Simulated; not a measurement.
# Two inputs for MgH8I2O10

This input was run with an electronic-structure code:

```yaml
crystal:
  lattice:
    - [8.435355, 0.0, 0.0]
    - [0.0, 6.701578, 0.0]
    - [-1.496091, 0.0, 8.406057]
  atoms:
    - { symbol: Mg, position: [0.5, 0.5, 0.5] }
    - { symbol: Mg, position: [0.5, 0.0, 0.0] }
    - { symbol: H, position: [0.771607, 0.226922, 0.055888] }
    - { symbol: H, position: [0.228393, 0.726922, 0.444112] }
    - { symbol: H, position: [0.228393, 0.773078, 0.944112] }
    - { symbol: H, position: [0.771607, 0.273078, 0.555888] }
    - { symbol: H, position: [0.763595, 0.117905, 0.222213] }
    - { symbol: H, position: [0.236405, 0.617905, 0.277787] }
    - { symbol: H, position: [0.651286, 0.998805, 0.756423] }
    - { symbol: H, position: [0.348714, 0.498805, 0.743577] }
    - { symbol: H, position: [0.348714, 0.001195, 0.243577] }
    - { symbol: H, position: [0.651286, 0.501195, 0.256423] }
    - { symbol: H, position: [0.489729, 0.118123, 0.686298] }
    - { symbol: H, position: [0.510271, 0.618123, 0.813702] }
    - { symbol: H, position: [0.510271, 0.881877, 0.313702] }
    - { symbol: H, position: [0.489729, 0.381877, 0.186298] }
    - { symbol: H, position: [0.236405, 0.882095, 0.777787] }
    - { symbol: H, position: [0.763595, 0.382095, 0.722213] }
    - { symbol: I, position: [0.163371, 0.322582, 0.968077] }
    - { symbol: I, position: [0.836629, 0.822582, 0.531923] }
    - { symbol: I, position: [0.836629, 0.677418, 0.031923] }
    - { symbol: I, position: [0.163371, 0.177418, 0.468077] }
    - { symbol: O, position: [0.61877, 0.722528, 0.979084] }
    - { symbol: O, position: [0.61877, 0.777472, 0.479084] }
    - { symbol: O, position: [0.731879, 0.39345, 0.605419] }
    - { symbol: O, position: [0.268121, 0.89345, 0.894581] }
    - { symbol: O, position: [0.268121, 0.60655, 0.394581] }
    - { symbol: O, position: [0.731879, 0.10655, 0.105419] }
    - { symbol: O, position: [0.559397, 0.427658, 0.286086] }
    - { symbol: O, position: [0.440603, 0.927658, 0.213914] }
    - { symbol: O, position: [0.440603, 0.572342, 0.713914] }
    - { symbol: O, position: [0.559397, 0.072342, 0.786086] }
    - { symbol: O, position: [0.154228, 0.386149, 0.75865] }
    - { symbol: O, position: [0.845772, 0.886149, 0.74135] }
    - { symbol: O, position: [0.845772, 0.613851, 0.24135] }
    - { symbol: O, position: [0.154228, 0.113851, 0.25865] }
    - { symbol: O, position: [0.837727, 0.42568, 0.943809] }
    - { symbol: O, position: [0.162273, 0.92568, 0.556191] }
    - { symbol: O, position: [0.162273, 0.57432, 0.056191] }
    - { symbol: O, position: [0.837727, 0.07432, 0.443809] }
    - { symbol: O, position: [0.38123, 0.277472, 0.020916] }
    - { symbol: O, position: [0.38123, 0.222528, 0.520916] }
kpoints:
  mp_grid: { grid: [3, 4, 3] }
scf:
  occupations: { method: fermi_dirac, width: 0.02 }
hamiltonian:
  xc: pbe
  pseudopotentials: { kind: paw }
output:
  forces: true
  stress: true
  populations: true
  efg:
    quadrupole_moments_barn: { Mg: 0.1994, H: 0.00285783, I: -0.68822, O: -0.02558 }
    contact_densities: true
basis:
  ecutrho_ratio: 6
```

```sh
dft run input.yaml --threads 1 --pin off --max-ram 3072MiB --backend cpu --events-out ev --progress --plain --runs-dir out
```

It converged. Of its output the block on the nuclei alone is shown, without the SCF iterations, energies, forces and stress (one atom of each set):

```
--- PAW observables at the nuclei: V_zz in 10²¹ V/m², potentials from the cell's mean, atoms counted from 1 ---
  atom   1  Mg V_zz =    -1.386099   η = 0.4676   by run symmetry: allowed   C_q = -6.6830 MHz
            electrostatic potential = -1099.740704 V   contact ρ = 7795.572584 e/Å³
  atom   3  H  V_zz =    +3.087556   η = 0.1216   by run symmetry: allowed   C_q = +0.2134 MHz
            electrostatic potential = -36.301938 V   contact ρ = 2.791988 e/Å³
  atom   7  H  V_zz =    +3.367427   η = 0.1310   by run symmetry: allowed   C_q = +0.2327 MHz
            electrostatic potential = -36.303530 V   contact ρ = 2.845291 e/Å³
  atom   9  H  V_zz =    +3.335026   η = 0.1498   by run symmetry: allowed   C_q = +0.2305 MHz
            electrostatic potential = -36.701530 V   contact ρ = 2.861149 e/Å³
  atom  13  H  V_zz =    +3.058724   η = 0.1424   by run symmetry: allowed   C_q = +0.2114 MHz
            electrostatic potential = -36.682548 V   contact ρ = 2.785037 e/Å³
  atom  19  I  V_zz =   -50.638348   η = 0.0981   by run symmetry: allowed   C_q = +842.6771 MHz
            electrostatic potential = -8880.357796 V   contact ρ = 1603989.978537 e/Å³
  atom  23  O  V_zz =   +14.364849   η = 0.1933   by run symmetry: allowed   C_q = -8.8850 MHz
            electrostatic potential = -618.746724 V   contact ρ = 2159.366426 e/Å³
  atom  25  O  V_zz =   -13.087351   η = 0.8160   by run symmetry: allowed   C_q = +8.0948 MHz
            electrostatic potential = -617.946796 V   contact ρ = 2154.178276 e/Å³
  atom  29  O  V_zz =   -14.034230   η = 0.7072   by run symmetry: allowed   C_q = +8.6805 MHz
            electrostatic potential = -618.479325 V   contact ρ = 2153.716043 e/Å³
  atom  33  O  V_zz =   +13.855890   η = 0.0823   by run symmetry: allowed   C_q = -8.5702 MHz
            electrostatic potential = -618.736601 V   contact ρ = 2160.896564 e/Å³
  atom  37  O  V_zz =   +14.575593   η = 0.1176   by run symmetry: allowed   C_q = -9.0153 MHz
            electrostatic potential = -618.571209 V   contact ρ = 2160.462990 e/Å³
```

(1) Can these gradients be trusted, and how do they compare with a run on standard settings?

Answers

(1) They agree with the standard run. Against the standard input the change is `basis.ecutrho_ratio`: not typed → 6. A site carries the number of its first atom; V_zz in 10²¹ V/m².

| site | atom | V_zz standard | η standard | V_zz here | η here |
| --- | --- | --- | --- | --- | --- |
| Mg | 1 | -1.39 | 0.46 | -1.39 | 0.47 |
| H3 | 3 | 3.09 | 0.12 | 3.09 | 0.12 |
| H7 | 7 | 3.37 | 0.13 | 3.37 | 0.13 |
| H9 | 9 | 3.33 | 0.15 | 3.34 | 0.15 |
| H13 | 13 | 3.06 | 0.14 | 3.06 | 0.14 |
| I | 19 | -50.6 | 0.10 | -50.6 | 0.10 |
| O23 | 23 | 14.36 | 0.19 | 14.36 | 0.19 |
| O25 | 25 | -13.08 | 0.82 | -13.09 | 0.82 |
| O29 | 29 | -14.03 | 0.71 | -14.03 | 0.71 |
| O33 | 33 | 13.85 | 0.08 | 13.86 | 0.08 |
| O37 | 37 | 14.57 | 0.12 | 14.58 | 0.12 |

No V_zz moves by more than 0.01. SCF iterations: 9 and 9.

On the reference run: Without spin–orbit coupling the gradients at and beside I can be off by some per cent, at some sites by more. The lattice is static: at room temperature water may turn and average the couplings of its hydrogen.

Of two timed runs behind this (inputs of 42 atoms), the shorter took 67 s of wall time and the longer 68 s, on one thread of Intel Xeon 6975P-C (Granite Rapids). The hosts were shared, and the program was a development build.
